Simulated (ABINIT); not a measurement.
# CoCN (R3m) in ABINIT: settings compared

Aim: see how the results for CoCN move with the level of theory and the settings. Levels: PBE, PBEsol. Tasks: single point.

All numbers are computed with ABINIT 10.8.3 (patched build); they aren't measurements. Logs are shortened: lines on timing, memory, paths and dates and some standing lists are left out, and cuts for length are marked. The log counts tension as positive stress, the text compression.

## Step 1: The crystal as given

The structure is trigonal, space group R3m (No. 160). Conventional cell: a = 2.804 Å, b = 2.804 Å, c = 10.821 Å, α = 90.00°, β = 90.00°, γ = 120.00°. Co (site symmetry 3m) has 3 N at 1.99 Å and 3 C at 2.00 Å as nearest neighbours. N (site symmetry 3m) has 1 C at 1.27 Å as nearest neighbours. Around C (site symmetry 3m) lie 1 N at 1.27 Å.

The cell comes from a database or a generator and needn't be the stable form of this composition.

## Step 2: Single point, PBE, collinear spin, ferromagnetic start

File run.abi:

```
# Pseudopotentials
pp_dirpath "./"
pseudos "Co.GGA_PBE-JTH.xml, N.GGA_PBE-JTH.xml, C.GGA_PBE-JTH.xml"

# Structure
acell 3*1.0
rprim
     2.6493737846     1.5296166678     6.8163135636
    -2.6493737846     1.5296166678     6.8163135636
     0.0000000000    -3.0592333355     6.8163135636
ntypat 3
znucl 27 7 6
natom 3
typat 1 2 3
xcart
     0.0000000000     0.0000000000     0.0271068891
     0.0000000000     0.0000000000     6.0796694263
     0.0000000000     0.0000000000     4.8140717165 Angstrom

# Plane-wave basis
ecut 26.0
pawecutdg 48.0
pawxcdev 0
pawovlp 30

# k points
kptopt 1
ngkpt 11 11 11
nshiftk 1
shiftk 0.0 0.0 0.0

# Exchange and correlation
ixc 11

# Bands and occupations
nband 18
occopt 3
tsmear 0.05 eV

# Spin
nsppol 2
spinat
     0.0000000000     0.0000000000     5.0000000000
     0.0000000000     0.0000000000     0.0000000000
     0.0000000000     0.0000000000     0.0000000000

# SCF cycle
nstep 100
tolvrs 1.0e-9

# Output
iomode 3
prtwf 0
prteig 0
prtebands 0
enunit 1
prtden 1
prtvha 1
prtvclmb 1
prtpot 1
```

Potentials or basis: JTH PAW PBE v2.0.

On the command line:

```bash
> abinit run.abi > log 2>&1
```

run.abo:

```text
.Version 10.8.3 of ABINIT
 Symmetries : space group R3 m (#160); Bravais hR (rhombohedral)
================================================================================
 Values of the parameters that define the memory need of the present run
     intxc =       0    ionmov =       0      iscf =      17    lmnmax =      18
     lnmax =       6     mgfft =      36  mpssoang =       3    mqgrid =    3001
     natom =       3  nloc_mem =       2    nspden =       2   nspinor =       1
    nsppol =       2      nsym =       6    n1xccc =       1    ntypat =       3
    occopt =       3   xclevel =       2
       mpw =        1063          nfft =       46656          nkpt =         146
 PAW method is used; the additional fine FFT grid is defined by:
   mgfftf=        48    nfftf =    110592
================================================================================
================================================================================

--------------------------------------------------------------------------------
------------- Echo of variables that govern the present computation ------------
--------------------------------------------------------------------------------
 -outvars: echo values of preprocessed input variables --------
            acell      1.0000000000E+00  1.0000000000E+00  1.0000000000E+00 Bohr
              amu      5.89332000E+01  1.40067400E+01  1.20110000E+01
             ecut      2.60000000E+01 Hartree
           enunit           1
                       outvar_i_n : Printing only first  50 k-points.
              ixc          11
                       outvar_i_n : Printing only first  50 k-points.
         kptrlatt       11    0    0      0   11    0      0    0   11
          kptrlen      5.82862233E+01
            natom           3
            nband          18
            ngfft          36      36      36
          ngfftdg          48      48      48
             nkpt         146
           nspden           2
           nsppol           2
            nstep         100
             nsym           6
           ntypat           3
                       prtocc : prtvol=0, do not print more k-points.
                       1.000000  1.000000  1.000000  1.000000  1.000000  1.000000
                       1.000000  1.000000  1.000000  1.000000  1.000000  1.000000
                       1.000000  0.000000  0.000000  0.000000  0.000000  0.000000
                       1.000000  1.000000  1.000000  1.000000  1.000000  1.000000
                       1.000000  1.000000  1.000000  1.000000  1.000000  1.000000
                       1.000000  0.000000  0.000000  0.000000  0.000000  0.000000
[... 142 lines left out ...]
                       1.000000  1.000000  1.000000  1.000000  1.000000  1.000000
                       1.000000  0.000000  0.000000  0.000000  0.000000  0.000000
                       prtocc : prtvol=0, do not print more k-points.
           occopt           3
        pawecutdg      4.80000000E+01 Hartree
          pawovlp      3.0000000000E+01
         pawxcdev           0
        prtebands           0
           prteig           0
           prtpot           1
         prtvclmb           1
           prtvha           1
            prtwf           0
            rprim      2.6493737846E+00  1.5296166678E+00  6.8163135636E+00
                      -2.6493737846E+00  1.5296166678E+00  6.8163135636E+00
                       0.0000000000E+00 -3.0592333355E+00  6.8163135636E+00
          spgroup         160
           spinat      0.0000000000E+00  0.0000000000E+00  5.0000000000E+00
                       0.0000000000E+00  0.0000000000E+00  0.0000000000E+00
                       0.0000000000E+00  0.0000000000E+00  0.0000000000E+00
           tolvrs      1.00000000E-09
           tsmear      1.83746611E-03 Hartree
            typat      1  2  3
           useylm           1
                       outvars : Printing only first  50 k-points.
           xangst      1.7761798366E-19  1.5007341398E-18  2.7106889100E-02
                      -4.8571467661E-17  2.9598148553E-11  6.0796694263E+00
                       1.0109683944E-16  2.3409432680E-11  4.8140717165E+00
            xcart      3.3564934416E-19  2.8359765120E-18  5.1224596524E-02
                      -9.1786771413E-17  5.5932394600E-11  1.1488910152E+01
                       1.9104533874E-16  4.4237416527E-11  9.0972770947E+00
             xred      2.5050000046E-03  2.5050000046E-03  2.5050000046E-03
                       5.6183400038E-01  5.6183400038E-01  5.6183400038E-01
                       4.4487767030E-01  4.4487767030E-01  4.4487767030E-01
            znucl       27.00000    7.00000    6.00000

================================================================================

 chkinp: Checking input parameters for consistency.

================================================================================
== DATASET  1 ==================================================================

--- !DatasetInfo
iteration_state: {dtset: 1, }
dimensions: {natom: 3, nkpt: 146, mband: 18, nsppol: 2, nspinor: 1, nspden: 2, mpw: 1063, }
cutoff_energies: {ecut:  26.0, pawecutdg:  48.0, }
electrons: {nelect:   2.60000000E+01, charge:   0.00000000E+00, occopt:   3.00000000E+00, tsmear:   1.83746611E-03, }
meta: {optdriver: 0, ionmov: 0, optcell: 0, iscf: 17, paral_kgb: 0, }
...

 Exchange-correlation functional for the present dataset will be:
  GGA: Perdew-Burke-Ernzerhof functional - ixc=11
  J.P.Perdew, K.Burke, M.Ernzerhof, PRL 77, 3865 (1996)

 Real(R)+Recip(G) space primitive vectors, cartesian coordinates (Bohr,Bohr^-1):
 R(1)=  2.6493738  1.5296167  6.8163136  G(1)=  0.1887238  0.1089598  0.0489023
 R(2)= -2.6493738  1.5296167  6.8163136  G(2)= -0.1887238  0.1089598  0.0489023
[... 89 lines left out ...]
lattice_lengths: [   7.47135,    7.47135,    7.47135, ]
lattice_angles: [ 41.538,  41.538,  41.538, ] # degrees, (23, 13, 12)
lattice_volume:   1.6573974E+02
convergence: {deltae: -1.279E-12, res2:  3.319E-10, residm:  2.692E-07, diffor: null, }
etotal    :  -1.62144750E+02
entropy   :   0.00000000E+00
fermie    :   3.85487636E-01
cartesian_stress_tensor: # hartree/bohr^3
- [  2.61696804E-05,   0.00000000E+00,   0.00000000E+00, ]
- [  0.00000000E+00,   2.61696792E-05,  -1.04680640E-13, ]
- [  0.00000000E+00,  -1.04680640E-13,   4.92380444E-05, ]
pressure_GPa:  -9.9617E-01
xred      :
- [  2.5050E-03,   2.5050E-03,   2.5050E-03, Co]
- [  5.6183E-01,   5.6183E-01,   5.6183E-01,  N]
- [  4.4488E-01,   4.4488E-01,   4.4488E-01,  C]
cartesian_forces: # hartree/bohr
- [  6.95131132E-22,  -1.88939332E-21,  -2.85366562E-05, ]
- [  5.49649329E-21,   6.65125197E-21,   7.26638742E-05, ]
- [ -6.19162442E-21,  -4.76185865E-21,  -4.41272180E-05, ]
force_length_stats: {min:   2.85366562E-05, max:   7.26638742E-05, mean:   4.84425828E-05, }
...

 Integrated electronic and magnetization densities in atomic spheres:
 ------------------------------------------------------------------------------------------------------------
 Radius=ratsph(iatom), smearing ratsm=  0.0000. Diff(up-dn)=approximate z local magnetic moment.
    Atom    Radius    up_density   dn_density  Total(up+dn)  Diff(up-dn)
    1 Co   2.10903     7.836849     7.836847     15.673696     0.000001
    2  N   1.20497     1.317488     1.317487      2.634975     0.000000
    3  C   1.50737     1.300553     1.300555      2.601108    -0.000001
 ------------------------------------------------------------------------------------------------------------
  Sum:                10.454890    10.454889     20.909779     0.000000
 Total magnetization (from the atomic spheres):                0.000000
 Total magnetization (exact up - dn):                          0.000000

================================================================================

 ----iterations are completed or convergence reached----

 Mean square residual over all n,k,spin=   29.074E-11; max=  26.919E-08
 reduced coordinates (array xred) for    3 atoms
       0.002505000005      0.002505000005      0.002505000005
       0.561834000376      0.561834000376      0.561834000376
       0.444877670302      0.444877670302      0.444877670302
 rms dE/dt=  4.0678E-04; max dE/dt=  9.8486E-05; dE/dt below (all hartree)
    1      -0.000007783951     -0.000007783951     -0.000007783951
    2      -0.000697598500     -0.000697598500     -0.000697598500
    3       0.000098486207      0.000098486207      0.000098486207

 cartesian coordinates (angstrom) at end:
    1      0.00000000000000     0.00000000000000     0.02710688910000
    2     -0.00000000000000     0.00000000002960     6.07966942630000
    3      0.00000000000000     0.00000000002341     4.81407171650000

 cartesian forces (hartree/bohr) at end:
    1      0.00000000000000    -0.00000000000000    -0.00002853665621
    2      0.00000000000000     0.00000000000000     0.00007266387422
    3     -0.00000000000000    -0.00000000000000    -0.00004412721802
 frms,max,avg= 2.9891639E-05 7.2663874E-05   0.000E+00  0.000E+00  2.968E-05 h/b

 cartesian forces (eV/Angstrom) at end:
    1      0.00000000000000    -0.00000000000000    -0.00146741386198
    2      0.00000000000000     0.00000000000000     0.00373652664600
    3     -0.00000000000000    -0.00000000000000    -0.00226911278402
 frms,max,avg= 1.5370899E-03 3.7365266E-03   0.000E+00  0.000E+00  1.526E-03 e/A
 length scales=  1.000000000000  1.000000000000  1.000000000000 bohr
              =  0.529177210544  0.529177210544  0.529177210544 angstroms
 Fermi (or HOMO) energy (eV) =  10.48965   Average Vxc (eV)= -12.49983
 Eigenvalues (   eV  ) for nkpt= 146  k points, SPIN UP:
 kpt#   1, nband= 18, wtk=  0.00075, kpt=  0.0000  0.0000  0.0000 (reduced coord)
 -84.73799  -48.04468  -48.04468  -47.93824   -9.06902    1.19858    1.95628    7.04935
   7.04935    8.25875    8.25875    9.02311    9.07753    9.07753   16.93872   16.93872
  20.66160   21.38621
 prteigrs : prtvol=0 or 1, do not print more k-points.

 Eigenvalues (   eV  ) for nkpt= 146  k points, SPIN DOWN:
 kpt#   1, nband= 18, wtk=  0.00075, kpt=  0.0000  0.0000  0.0000 (reduced coord)
 -84.73799  -48.04468  -48.04468  -47.93824   -9.06902    1.19858    1.95628    7.04935
   7.04935    8.25875    8.25875    9.02311    9.07753    9.07753   16.93872   16.93872
  20.66160   21.38621
 prteigrs : prtvol=0 or 1, do not print more k-points.

--- !EnergyTerms
iteration_state     : {dtset: 1, }
comment             : Components of total free energy in Hartree
kinetic             :  2.10892129136068E+01
hartree             :  4.70665553873352E+01
xc                  : -7.97819035438368E+00
Ewald energy        : -1.02117815230473E+02
psp_core            :  3.54344837054994E+00
local_psp           : -1.51319794250531E+02
PAW spherical_terms :  2.75721260454524E+01
internal            : -1.62144457118443E+02
'-kT*entropy'       : -2.91163745553156E-04
total_energy        : -1.62144748282188E+02
total_energy_eV     : -4.41218337326399E+03
...

--- !EnergyTermsDC
iteration_state     : {dtset: 1, }
comment             : '"Double-counting" decomposition of free energy'
band_energy         : -1.37494868382527E+01
Ewald energy        : -1.02117815230473E+02
psp_core            :  3.54344837054994E+00
xc_dc               : -4.55575426609959E+01
PAW spherical_terms : -4.26306251420939E+00
internal            : -1.62144458873381E+02
'-kT*entropy'       : -2.91163745553156E-04
total_energy_dc     : -1.62144750037126E+02
total_energy_dc_eV  : -4.41218342101829E+03
...

--- !EnergyTermsWithPAWCore
iteration_state     : {dtset: 1, }
comment             : 'Components of total free energy, including PAW core contributions'
Total energy        : -1.48627397371969E+03
Total energy DC     : -1.48627397547463E+03
Total energy (eV)   : -4.04435751662354E+04
Total energy DC (eV): -4.04435752139897E+04
...

 Cartesian components of stress tensor (hartree/bohr^3)
  sigma(1 1)=  2.61696804E-05  sigma(3 2)= -1.04680640E-13
  sigma(2 2)=  2.61696792E-05  sigma(3 1)=  0.00000000E+00
  sigma(3 3)=  4.92380444E-05  sigma(2 1)=  0.00000000E+00

-Cartesian components of stress tensor (GPa)         [Pressure= -9.9617E-01 GPa]
- sigma(1 1)=  7.69938579E-01  sigma(3 2)= -3.07981077E-09
- sigma(2 2)=  7.69938543E-01  sigma(3 1)=  0.00000000E+00
- sigma(3 3)=  1.44863328E+00  sigma(2 1)=  0.00000000E+00

== END DATASET(S) ==============================================================
================================================================================

 -outvars: echo values of variables after computation  --------
            acell      1.0000000000E+00  1.0000000000E+00  1.0000000000E+00 Bohr
           etotal     -1.6214475004E+02
            fcart      6.9513113224E-22 -1.8893933218E-21 -2.8536656206E-05
                       5.4964932867E-21  6.6512519746E-21  7.2663874225E-05
                      -6.1916244189E-21 -4.7618586529E-21 -4.4127218018E-05
            rprim      2.6493737846E+00  1.5296166678E+00  6.8163135636E+00
                      -2.6493737846E+00  1.5296166678E+00  6.8163135636E+00
                       0.0000000000E+00 -3.0592333355E+00  6.8163135636E+00
           strten      2.6169680387E-05  2.6169679158E-05  4.9238044420E-05
                      -1.0468064040E-13  0.0000000000E+00  0.0000000000E+00
           xangst      1.7761798366E-19  1.5007341398E-18  2.7106889100E-02
                      -4.8571467661E-17  2.9598148553E-11  6.0796694263E+00
                       1.0109683944E-16  2.3409432680E-11  4.8140717165E+00
             xred      2.5050000046E-03  2.5050000046E-03  2.5050000046E-03
                       5.6183400038E-01  5.6183400038E-01  5.6183400038E-01
                       4.4487767030E-01  4.4487767030E-01  4.4487767030E-01
 Calculation completed.
```

Run time: 9 min. Hardware: 1 thread of Arm Neoverse V1, shared host; peak memory 0.29 GiB.

Results:

| Property | Result |
| --- | --- |
| Free energy | -4412.1834 eV |
| Pressure | -1.0 GPa |
| Largest force | 0.004 eV/Å |
| Band gap on the k mesh | none (metal or under the smearing width) |
| Net moment | 0.00 μB per cell |

Forces on the atoms (eV/Å):
```
Co   0.000  0.000 -0.001
N    0.000  0.000  0.004
C    0.000  0.000 -0.002
```

Levels at points of the mesh, in eV from the Fermi level:
Spin up:
```
           k point  band 9  band 10  band 11  band 12  band 13  band 14  band 15  band 16  band 17  band 18
(0.00, 0.00, 0.00)   -3.44    -2.23    -2.23    -1.47    -1.41    -1.41     6.45     6.45    10.17    10.90
```
Spin down:
```
           k point  band 9  band 10  band 11  band 12  band 13  band 14  band 15  band 16  band 17  band 18
(0.00, 0.00, 0.00)   -3.44    -2.23    -2.23    -1.47    -1.41    -1.41     6.45     6.45    10.17    10.90
```

Caveat: the starting moments collapsed, and a magnetic state may lie lower; the atomic spheres overlap. With open d or f shells a metallic result of PBE can be an artefact of self-interaction; +U or a hybrid may open a gap.

## Step 3: Single point, PBE, collinear spin, ferromagnetic start

File run.abi:

```
pp_dirpath "./"
pseudos "Co.GGA_PBE-JTH.xml, N.GGA_PBE-JTH.xml, C.GGA_PBE-JTH.xml"

acell 7.4713478836 7.4713478836 7.4713478836
rprim
     0.3546045273     0.2047310193     0.9123271557
    -0.3546045273     0.2047310193     0.9123271557
     0.0000000000    -0.4094620386     0.9123271557
ntypat 3
znucl 27 7 6
natom 3
typat 1 2 3
xcart
     0.0000000000     0.0000000000     0.0271068891
     0.0000000000     0.0000000000     6.0796694263
     0.0000000000     0.0000000000     4.8140717165 Angstrom

ecut 26.0
pawecutdg 48.0
pawxcdev 0
pawovlp 30

kptopt 1
ngkpt 11 11 11
nshiftk 1
shiftk 0.0 0.0 0.0

ixc 11

nband 18
occopt 3
tsmear 0.05 eV

nsppol 2
spinat
     0.0000000000     0.0000000000     5.0000000000
     0.0000000000     0.0000000000     0.0000000000
     0.0000000000     0.0000000000     0.0000000000

nstep 100
tolvrs 1.0e-9

iomode 3
prtwf 0
prteig 0
prtebands 0
enunit 2
prtden 1
prtvha 1
prtvclmb 1
prtpot 1
```

Potentials or basis: JTH PAW PBE v2.0.

On the command line:

```bash
> abinit run.abi > log 2>&1
```

Wall time 7.7 min (1 thread of Arm Neoverse V2, shared host); peak memory 0.29 GiB.

The run converged. Its results:

- Free energy: -4412.1834 eV
- Pressure: -1.0 GPa
- Largest force: 0.004 eV/Å
- Band gap on the k mesh: none (metal or under the smearing width)
- Net moment: 0.00 μB per cell

Forces on the atoms (eV/Å):
```
Co   0.000  0.000 -0.001
N    0.000  0.000  0.004
C    0.000  0.000 -0.002
```

Stress tensor (GPa, compression positive):
```
-0.77  0.00  0.00
 0.00 -0.77  0.00
 0.00  0.00 -1.45
```

Levels at points of the mesh, in eV from the Fermi level:
Spin up:
| k point | band 9 | band 10 | band 11 | band 12 | band 13 | band 14 | band 15 | band 16 | band 17 | band 18 |
| --- | --- | --- | --- | --- | --- | --- | --- | --- | --- | --- |
| (0.00, 0.00, 0.00) | -3.44 | -2.23 | -2.23 | -1.47 | -1.41 | -1.41 | 6.45 | 6.45 | 10.17 | 10.90 |
Spin down:
```
           k point  band 9  band 10  band 11  band 12  band 13  band 14  band 15  band 16  band 17  band 18
(0.00, 0.00, 0.00)   -3.44    -2.23    -2.23    -1.47    -1.41    -1.41     6.45     6.45    10.17    10.90
```

Caveat: the starting moments collapsed, and a magnetic state may lie lower; the atomic spheres overlap. With open d or f shells a metallic result of PBE can be an artefact of self-interaction; +U or a hybrid may open a gap.

## Step 4: Single point, PBEsol, collinear spin, ferromagnetic start

File run.abi:

```
# Pseudopotentials
pp_dirpath "./"
pseudos "Co.GGA_PBE-JTH.xml, N.GGA_PBE-JTH.xml, C.GGA_PBE-JTH.xml"

# Structure
acell 3.9536670347 3.9536670347 3.9536670347 Angstrom
rprim
     0.3546045273     0.2047310193     0.9123271557
    -0.3546045273     0.2047310193     0.9123271557
     0.0000000000    -0.4094620386     0.9123271557
ntypat 3
znucl 27 7 6
natom 3
typat 1 2 3
xred
     0.0025050000     0.0025050000     0.0025050000
     0.5618340000     0.5618340000     0.5618340000
     0.4448776700     0.4448776700     0.4448776700

# Plane-wave basis
ecut 707.496042 eV
pawecutdg 48.0
pawxcdev 0
pawovlp 30

# k points
kptopt 1
ngkpt 11 11 11
nshiftk 1
shiftk 0.0 0.0 0.0

# Exchange and correlation
ixc -116133

# Bands and occupations
nband 18
occopt 3
tsmear 0.00183747

# Spin
nsppol 2
spinat
     0.0000000000     0.0000000000     5.0000000000
     0.0000000000     0.0000000000     0.0000000000
     0.0000000000     0.0000000000     0.0000000000

# SCF cycle
nstep 100
tolvrs 1.0e-9

# Output
iomode 3
prtwf 0
prteig 0
prtebands 0
enunit 2
prtden 1
prtvha 1
prtvclmb 1
prtpot 1
```

On the command line:

```bash
> abinit run.abi > log 2>&1
```

Wall time 5.8 min (1 thread of Intel Xeon 6975P-C (Granite Rapids), shared host); peak memory 0.29 GiB.

The run converged. Its results:

* Free energy: -4408.4905 eV
* Pressure: -9.6 GPa
* Largest force: 0.269 eV/Å
* Band gap on the k mesh: none (metal or under the smearing width)
* Net moment: 0.00 μB per cell

Forces on the atoms (eV/Å):
```
Co   0.000  0.000 -0.075
N    0.000  0.000  0.269
C    0.000  0.000 -0.194
```

Stress tensor (GPa, compression positive):
```
-9.98  0.00  0.00
 0.00 -9.98  0.00
 0.00  0.00 -8.96
```

Levels at points of the mesh, in eV from the Fermi level:
Spin up:
| k point | band 9 | band 10 | band 11 | band 12 | band 13 | band 14 | band 15 | band 16 | band 17 | band 18 |
| --- | --- | --- | --- | --- | --- | --- | --- | --- | --- | --- |
| (0.00, 0.00, 0.00) | -3.47 | -2.22 | -2.22 | -1.46 | -1.42 | -1.42 | 6.47 | 6.47 | 10.03 | 10.80 |
Spin down:
```csv
k point,band 11,band 12,band 13,band 14,band 15,band 16
"(0.00, 0.00, 0.00)",-2.22,-1.46,-1.42,-1.42,6.47,6.47
```

Caveat: the starting moments collapsed, and a magnetic state may lie lower; the PAW data sets were made with another functional, which shifts forces and pressure a little; the atomic spheres overlap.
